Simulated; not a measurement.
Straining ZrO2

All numbers below come from an electronic-structure code, DFT PBE, scalar-relativistic, plane waves, PAW. Settings: 420 eV cutoff, 6×6×6 k-mesh, Gaussian smearing of 0.02 eV, no spin polarisation.

Starting point, cell and atoms relaxed:

```xyz
6
Lattice="2.5579 2.5579 0.0000 -2.5579 2.5579 0.0000 0.0000 0.0000 5.1158" Properties=species:S:1:pos:R:3 pbc="T T T"
Zr    0.0000    0.0000    0.0000
Zr    0.0000    2.5579    2.5579
O    -1.2790    1.2790    3.8369
O     1.2790    1.2790    3.8369
O     1.2790    1.2790    1.2790
O    -1.2790    1.2790    1.2790
```

Deformation: biaxial strain in the a-b plane, with the length and tilt of c and the atoms relaxed, all within the symmetry that the strain leaves. Energies are extrapolated to zero smearing. Stress is positive in compression, on the Cartesian axes of the cell above. Gaps are Kohn–Sham gaps over the whole zone.

```csv
strain (%),ΔE (meV/atom),a (Å),b (Å),c (Å),σxx (GPa),σyy (GPa),σzz (GPa),gap (eV)
-4.5,89.5,3.455,3.455,5.212,30.62,30.62,0.00,2.78
-3.0,38.6,3.509,3.509,5.177,19.38,19.38,0.00,3.02
-1.5,9.4,3.563,3.563,5.145,9.20,9.20,0.00,3.20
+0.0,0.0,3.617,3.617,5.116,0.00,0.00,0.00,3.32
+1.5,8.9,3.672,3.672,5.090,-8.26,-8.26,0.00,3.02
+3.0,34.4,3.726,3.726,5.066,-15.66,-15.66,0.00,2.73
+4.5,75.2,3.780,3.780,5.045,-22.24,-22.24,0.01,2.46
```

This fluorite-type form isn't the usual stable structure of the compound.

Run times: 14 of the runs behind this (inputs of 6 atoms) took 5 to 23 s of wall time each (median 12 s), on one thread of Intel Xeon Platinum 8259CL (Skylake/Cascade Lake) or Intel Xeon Platinum 8488C (Sapphire Rapids). Among them: PBE single point, 5 s; PBE cell relaxation (6 runs), 18 to 23 s each. This isn't a like-for-like benchmark. The hosts were shared with other jobs. The program was a development build.
